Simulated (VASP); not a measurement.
Here is a VASP 6.6.1 calculation.

The input INCAR:

```
SYSTEM = TiNbB2
ALGO     = Normal         ! electronic algorithm
EDIFF    = 1E-6           ! SCF threshold, eV
EDIFFG   = -0.05          ! ionic threshold
ENCUT    = 600            ! plane-wave cutoff, eV
GGA      = CA             ! functional
IBRION   = 2              ! ionic algorithm
ISIF     = 3              ! what is computed and relaxed
ISMEAR   = 0              ! smearing method
LASPH    = .TRUE.         ! aspherical terms in the spheres
LCHARG   = .FALSE.        ! write CHGCAR
LREAL    = .FALSE.        ! projectors in reciprocal space
LWAVE    = .FALSE.        ! write WAVECAR
NELM     = 100            ! most SCF steps
NSW      = 100            ! ionic steps
PREC     = Accurate       ! precision mode
SIGMA    = 0.1            ! smearing width, eV
```

File KPOINTS:

```
k-points
0
G
  6 6 6
  0 0 0
```

POSCAR

```
TiNbB2
1.0
    3.1004604000      0.0000000000      0.0000000000
    0.0000000000      1.6483866800      4.3320958200
    0.0000000000     -1.6483866800      4.3320958200
Ti Nb B
1 1 2
Direct
    0.0000000000      0.1445118500      0.1445118500
    0.5000000000      0.8536045900      0.8536045900
    0.5000000000      0.5584113300      0.5584113300
    0.0000000000      0.4434722300      0.4434722300
```

Potentials or basis: VASP PAW LDA potentials, release 64 (Ti_sv, Nb_sv, B).

Command:

```sh
$ cat potpaw_LDA.64/Ti_sv/POTCAR potpaw_LDA.64/Nb_sv/POTCAR potpaw_LDA.64/B/POTCAR > POTCAR
$ mpirun -np 1 vasp_std > vasp.out
```

**Question.** What does it give for the relaxed cell?

**Answer.** a = 3.066 Å, b = 4.562 Å, c = 4.562 Å, α = 41.58°, β = 90.00°, γ = 90.00°.

**Question.** What does it give for the relaxed volume?

**Answer.** 10.59 Å³/atom.

**Question.** What does it give for the band gap on the k mesh?

**Answer.** None (metal or under the smearing width).

Forces on the atoms (eV/Å):
```
Ti   0.000  0.000  0.000
Nb   0.000  0.000 -0.008
B    0.000  0.000  0.027
B    0.000  0.000 -0.020
```

The LDA cell relaxation behind this (4 atoms in its input) needed 4.8 min on one MPI rank of AMD EPYC 7R13 (Zen 3). The host was shared with other jobs, which can slow a run.
